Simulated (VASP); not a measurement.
**CsI: single point with revPBE+D2**

The system is CsI.

```
Cs I
1.0
    -0.05555    3.88989    3.93764
     3.97512    0.01160    3.87049
     3.95262    3.80023    0.03411
Cs I
1 1
Direct
  0.00000 0.00000 0.00000
  0.50000 0.50000 0.50000
```

The cell comes from a database or a generator and needn't be the stable form of this composition.

The cell isn't the ideal one: cell strained at random at fixed volume.

| Quantity | Value |
| --- | --- |
| Program | VASP 6.6.1 |
| Task | single point |
| Functional | revPBE |
| Dispersion | D2 |
| Potentials or basis | VASP PAW PBE potentials, release 64 (Cs_sv, I) |
| Cutoff | 500 eV |
| k mesh | 6 × 6 × 6 |
| Occupations | tetrahedron |
| Spin | no spin polarisation |

```json
{
 "Pressure": "-3.4 GPa",
 "Band gap on the k mesh": "4.13 eV, direct",
 "Dispersion energy per atom": "-1.501 eV"
}
```

Stress tensor (GPa, compression positive):
```
-4.87 -0.01  0.00
-0.01 -2.08  0.04
 0.00  0.04 -3.11
```

Levels at points of the mesh, in eV from the valence-band top:
| k point | band 5 | band 6 | band 7 | band 8 | band 9 | band 10 | band 11 | band 12 |
| --- | --- | --- | --- | --- | --- | --- | --- | --- |
| (0.00, 0.00, 0.00) | -6.83 | -0.06 | -0.03 | 0.00 | 4.13 | 5.65 | 5.78 | 5.92 |
| (0.50, 0.00, 0.00) | -6.77 | -0.77 | -0.32 | -0.32 | 6.07 | 6.45 | 7.34 | 7.42 |
| (0.00, 0.50, 0.00) | -6.79 | -0.77 | -0.39 | -0.33 | 6.08 | 6.50 | 7.38 | 7.54 |
| (0.50, 0.50, 0.00) | -6.89 | -0.31 | -0.15 | -0.10 | 4.66 | 6.02 | 7.01 | 7.38 |
| (0.00, 0.00, 0.50) | -6.80 | -0.76 | -0.40 | -0.35 | 6.09 | 6.52 | 7.43 | 7.54 |
| (0.50, 0.00, 0.50) | -6.89 | -0.28 | -0.16 | -0.13 | 4.65 | 6.03 | 7.03 | 7.38 |
| (0.00, 0.50, 0.50) | -6.89 | -0.35 | -0.13 | -0.08 | 4.66 | 6.00 | 6.95 | 7.38 |
| (0.50, 0.50, 0.50) | -6.78 | -0.77 | -0.37 | -0.33 | 6.08 | 6.50 | 7.35 | 7.53 |

Wall time 4.7 min on 1 thread of Intel(R) Xeon(R) Platinum 8375C CPU @ 2.90GHz (Ice Lake), with other jobs on the host, peak memory 0.37 GiB.

Caveat: the PAW data sets were made with another functional, which shifts forces and pressure a little; spin-orbit coupling is left out, which moves the levels of the heavy elements. A k mesh can miss the band edges.
